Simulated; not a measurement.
## AlGaAs2 under changes of volume

One of the cells (22.804 Å³/atom); the others are scaled copies at fixed shape and fractional positions:

```
As Ga Al
1.0
     2.00566    1.15797    6.54588
    -2.00566    1.15797    6.54588
     0.00000   -2.31594    6.54588
As Ga Al
2 1 1
Direct
  0.37473 0.37473 0.37473
  0.87516 0.87516 0.87516
  0.49987 0.49987 0.49987
  0.00024 0.00024 0.00024
```

The cell comes from a database or a generator and needn't be the stable form of this composition.

* Program: an electronic-structure code
* Functional: PBEsol
* Potentials or basis: built-in PAW
* Cutoff: 420 eV (not typed: the program's choice for these potentials)
* k mesh: 8 × 8 × 8
* Occupations: fermi-dirac, width 0.05 eV
* Spin: no spin polarisation

```tsv
volume (Å³/atom)	energy over the lowest point (meV/atom)	pressure (GPa)	gap on the mesh (eV)	largest force (eV/Å)
21.436	18.95	4.8	1.17	0.051
21.892	7.83	3.0	1.05	0.047
22.348	1.69	1.3	0.93	0.044
22.804	0.00	-0.1	0.81	0.040
23.260	?	?	?	?
23.716	8.21	-2.7	0.58	0.031
24.172	17.31	-3.7	0.46	0.027
```

Question: What does the run at 23.260 Å³/atom give?

Answer: Energy over the lowest point 2.31 meV/atom; pressure -1.5 GPa; gap on the mesh 0.69 eV; largest force 0.036 eV/Å.

Worked out: A Birch-Murnaghan fit of order 3 (a polynomial in V^(-2/3)) to the other rows has its minimum at 22.76 Å³/atom with B0 = V·E''(V) = 71 GPa and B' = 4.5 at fixed shape and positions, which overstates the stiffness. It gives 2.31 meV/atom at 23.260 Å³/atom, against the run's 2.31, and -dE/dV = -1.5 GPa, against -1.5. A straight line through the other rows of the gap, of slope -5.9 eV per unit of ln V (its deformation potential), gives 0.69 eV, against the run's 0.69.

Energies are extrapolated to zero smearing.

Caveats: the PAW data sets come from PBE, with cores solved anew for the run's functional, which leaves a small shift of forces and pressure.

A mesh can miss the band edges. Spin-orbit coupling on As, Ga is left out.

Timing: 7 timed runs behind this (PBEsol single point; inputs of 4 atoms) needed 13 to 21 s of wall time each (median 19 s), on one thread of Intel Xeon at 2.3 GHz. Launch command: `dft run input.yaml --threads 1 --pin off --max-ram 3584MiB --backend cpu --events-out ev --progress --plain --runs-dir out`. The hosts were shared, and the program was a development build.
